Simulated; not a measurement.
The system is SrFeO3.

```xyz
5
Lattice="3.8288 0.0000 0.0000 0.0000 3.8288 0.0000 0.0000 0.0000 3.8288" Properties=species:S:1:pos:R:3 pbc="T T T"
Sr    0.0000    0.0000    0.0000
Fe    1.9144    1.9144    1.9144
O     1.9144    1.9144    0.0000
O     1.9144    0.0000    1.9144
O     0.0000    1.9144    1.9144
```

The cell is a database's computed one.

Below is the output of the program for this cell. Logs are shortened: lines on timing, memory, paths and dates and some standing lists are left out, and cuts for length are marked.

```text
Warning: RAYON_NUM_THREADS=2 ignored (pool sized by the plan → 2); use --threads N
Engine: dft, x86_64-unknown-linux-gnu
Pseudopotentials: kind: paw
Pseudopotential: Sr, paw, valence charge 10, recommended cutoff 420 eV (normal), Sr.paw
Pseudopotential: Fe, paw, valence charge 16, recommended cutoff 420 eV (normal), Fe.paw
Pseudopotential: O, paw, valence charge 6, recommended cutoff 420 eV (normal), O.paw
Functional definition: PBEsol
  exchange = pbesol_x
  correlation = pbesol_c
Crystal: 5 atoms, lattice volume = 56.130 Å³
Basis set: ecut = 420 eV, 1045 PW (Γ), exchange–correlation on 54×54×54 points (8 copies of the dense FFT grid, shifted against one another)
Bands: 29, of which v1, the nominal top of the filled ones, is band 22 counted from 1 (21 counted from 0)
Symmetry: 48 space group operations
Space group: Pm-3m (ITA 221), of the structure as read, at distance tolerance 3.8e-5 Å
Magnetic group: BNS 221.92 (UNI 1594), of the structure as read, at distance tolerance 3.8e-5 Å
k-points: 10 of 125
Non-local potential: Sr, projectors of the file, l = 0: 3, l = 1: 2, l = 2: 2
Non-local potential: Fe, projectors of the file, l = 0: 3, l = 1: 2, l = 2: 3, l = 3: 1
Non-local potential: O, projectors of the file, l = 0: 2, l = 1: 2, l = 2: 1
PAW form: soft (Blöchl's): semilocal exchange-correlation on the pseudo side does not see the compensation charge
PAW frozen core: Sr, regenerated for the run's functional, and the local potential with it (the file was generated under x = pbe(κ = 0.804, μ = 0.2195149727645171), c = pbe(β = 0.06672455060314922))
PAW frozen core: Fe, regenerated for the run's functional, and the local potential with it (the file was generated under x = pbe(κ = 0.804, μ = 0.2195149727645171), c = pbe(β = 0.06672455060314922))
PAW frozen core: O, regenerated for the run's functional, and the local potential with it (the file was generated under x = pbe(κ = 0.804, μ = 0.2195149727645171), c = pbe(β = 0.06672455060314922))
PAW one-centre angular grid: Sr, 110 points (default); XC on 64 Gauss nodes
PAW one-centre angular grid: Fe, 590 points (default); XC on 64 Gauss nodes
[... 25 lines left out ...]
Absolute magnetization: 3.2351 μB (∫|ρ↑−ρ↓|, with the PAW one-centre terms)
Spin contamination: 0.0554 ħ² per cell (⟨S²⟩ above its minimum at these occupations)
Per-site moments (μB) at R_I (Å): [(-0.010448426329531116, 1.116794331321495), (-2.440633792889562, 0.789692844868125), (-0.1189669416727737, 0.789692844868125), (-0.118966941672774, 0.789692844868125), (-0.11896694167277456, 0.789692844868125)]
Free energy (F): -9626.367575 eV
Harris-Foulkes:  -9626.367575 eV  (|F-HF|=9.24e-10)
Internal energy: -9626.347069 eV  (E = F + TS)
E sigma→0 (E₀):  -9626.357322 eV
Entropy (-TS):   -0.020506 eV (-4.101 meV/atom)
Fermi energy:    11.068891 eV
--- Per-component energies (eV) ---
  E_band       = -354.775705
  E_kinetic    = 1112.203084
  E_local      = -4343.913977  (includes V_loc(G=0)·N_el)
  E_nonlocal   = 565.639923
  E_hartree    = 1670.367839
  E_xc         = -507.287512
  E_vxc        = -593.458816  (∫ρ·V_xc dr)
  E_paw        = -4430.776484  (= ΣΔE_a)
  E_vpaw       = -435.993304  (= ΣTr[D̂ρ^β])
  E_aug_tail   = 0.008526  (compensation charges beyond the density's cutoff)
  E_ewald      = -3693.007883
  E_core_change = 0.419413  (= ΣΔE_core)
  E_smearing   = -0.020506  (= −TS)
  E_closure    = 0.000000  (closes the sum)
  Σ components = -9626.367575   (vs F -9626.367575, Δ=0.00e0)
--- Forces (eV/Å), atoms counted from 1 ---
  atom   1  Sr    -0.00000000    -0.00000000    -0.00000000
  atom   2  Fe     0.00000000    -0.00000000     0.00000000
  atom   3  O      0.00000000    -0.00000000    -0.00000000
  atom   4  O      0.00000000    -0.00000000     0.00000000
  atom   5  O      0.00000000     0.00000000     0.00000000
  max |Σ_I F_I| component: 1.67e-28 eV/Å
--- Stress (GPa, compression-positive) ---
       -7.059647       0.000000       0.000000
        0.000000      -7.059647       0.000000
        0.000000       0.000000      -7.059647
  P = ⅓ Tr σ = -7.0596 GPa (-70.596 kbar)
--- Band table (eV; the first three rows and the last of 20) ---
  k-point 0 ↑: bands = ["-75.6538", "-41.8556", "-41.8556", "-41.8556", "-21.9258", "-7.6693", "-6.0913", "-6.0913", "-3.9690", "-3.9690", "-3.9690", "6.3866", "6.3866", "6.3866", "9.1894", "9.1894", "9.1894", "9.8435", "9.8435", "9.8435", "10.1741", "10.1741", "10.1741", "11.3470", "11.3470", "15.9349", "15.9349", "17.0125", "18.7661"]
  k-point 1 ↑: bands = ["-75.6538", "-41.8566", "-41.8555", "-41.8555", "-21.9144", "-7.6635", "-6.2349", "-6.0752", "-3.9428", "-3.9428", "-3.7220", "5.8792", "6.3925", "6.3925", "8.4917", "8.4917", "8.8466", "8.8501", "9.5542", "9.5542", "10.1956", "11.0688", "11.0688", "11.3516", "12.3523", "16.6028", "16.6351", "17.9360", "18.7779"]
  k-point 2 ↑: bands = ["-75.6538", "-41.8581", "-41.8554", "-41.8554", "-21.8958", "-7.7123", "-6.3185", "-6.0489", "-3.8996", "-3.8996", "-3.4110", "5.1805", "6.4107", "6.4107", "7.8121", "7.8121", "7.9118", "8.3794", "9.3482", "9.3482", "10.2307", "11.3565", "11.8242", "11.8242", "13.2505", "17.7792", "17.9216", "18.7981", "20.1225"]
  k-point 9 ↓: bands = ["-78.7522", "-44.8753", "-44.8753", "-44.8753", "-21.8566", "-6.8095", "-6.5283", "-6.5283", "-4.2170", "-4.2170", "-4.0382", "4.0185", "4.6182", "4.6182", "5.4173", "5.5781", "5.5781", "9.7634", "9.7634", "9.7856", "9.8714", "9.8714", "9.9422", "13.3613", "13.3613", "17.8871", "17.9927", "17.9927", "20.2207"]
```

**Question.** Write the input and the command behind it.

**Answer.** Single point with PBEsol, collinear spin, random start. The files as run (others can give the same):

input.yaml
```yaml
crystal:
  lattice:
    - [3.8288137933, 0.0, 0.0]
    - [0.0, 3.8288137933, 0.0]
    - [0.0, 0.0, 3.8288137933]
  atoms:
    - { symbol: Sr, position: [0.0, 0.0, 0.0] }
    - { symbol: Fe, position: [0.5, 0.5, 0.5], spin: -2.02 }
    - { symbol: O, position: [0.5, 0.5, 0.0] }
    - { symbol: O, position: [0.5, 0.0, 0.5] }
    - { symbol: O, position: [0.0, 0.5, 0.5] }
hamiltonian:
  xc: pbesol
  pseudopotentials: { kind: paw }
magnetization:
  spin_polarized: true
kpoints:
  mp_grid: { grid: [5, 5, 5] }
scf:
  occupations: { method: fermi_dirac, width: 0.05 }
output:
  forces: true
  stress: true
  eigenvalues: true
  write_density: true
  write_potential: true
  elf: true
  volumetric_format: npy
```

Potentials or basis: built-in PAW.
The run is started by
```console
$ dft run input.yaml --threads 2 --pin off --max-ram 5632MiB --backend cpu --events-out ev --progress --plain --runs-dir out
```

Caveat: the pressure holds a Pulay correction of +0.7 GPa for the finite cutoff; a cell with one magnetic atom can't hold antiferromagnetic order, which such compounds often take; semilocal functionals often make such compounds metallic where correlation or magnetic order opens a gap, which also shifts bond lengths; the PAW data sets come from PBE, with cores solved anew for the run's functional, which leaves a small shift of forces and pressure.

Time and hardware: the PBEsol single point behind this (5 atoms in its input) took 2.4 s of wall time on 2 threads of Intel Xeon Platinum 8259CL (Skylake/Cascade Lake), with a peak memory of 0.4 GiB. The host was shared, and the program was a development build.
